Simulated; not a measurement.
InGaP2: the effect of functional

InGaP2:

```
CELL_PARAMETERS angstrom
2.06713 1.19346 6.76446
-2.06713 1.19346 6.76446
0.00000 -2.38692 6.76446
ATOMIC_POSITIONS crystal
In 0.49975 0.49975 0.49975
Ga 0.99978 0.99978 0.99978
P 0.37004 0.37004 0.37004
P 0.88043 0.88043 0.88043
```

The cell comes from a database or a generator and needn't be the stable form of this composition.

The cell isn't the ideal one: volume scaled by 1.06.

Alike in all runs:

| Quantity | Value |
| --- | --- |
| Program | unnamed code |
| Task | single point |
| Potentials or basis | all-electron LAPW, scalar-relativistic |
| Basis error allowed | 0.002 eV/atom |
| k mesh | 8 × 8 × 8 |
| Occupations | fermi-dirac, width 0.05 eV |
| Spin | no spin polarisation |

Problem. One run gave: gap on the mesh none; pressure -7.3 GPa; largest force 0.11 eV/Å. Which functional did it use?
A. PBEsol
B. r2SCAN
C. LDA

Solution. C.

```tsv
functional	cutoff	gap on the mesh (eV)	pressure (GPa)	largest force (eV/Å)
LDA	237 eV (chosen from the basis error)	none	-7.3	0.11
PBEsol	236 eV (chosen from the basis error)	0.18	-5.7	0.09
r2SCAN	236 eV (chosen from the basis error)	0.61	-5.4	0.12
```

Caveats: spin-orbit coupling is left out, which moves the levels of the heavy elements (some runs).

A k mesh can miss the band edges.

A gap of «none» marks a metal or a gap under the smearing width.

Runs at the PBE level aren't shown here.

Wall time of the runs with 4 atoms in the input: r2SCAN single point, 56 s; PBEsol single point, 57 s; LDA single point, 58 s. They ran on 2 threads of Intel Xeon at 2.7 GHz. Launch command: `dft run input.yaml --threads 2 --pin off --max-ram 6144MiB --backend cpu --events-out ev --progress --plain --runs-dir out`. The times give a sense of scale, and aren't a controlled comparison. The hosts were shared, so the times are rough. The program was a development build.
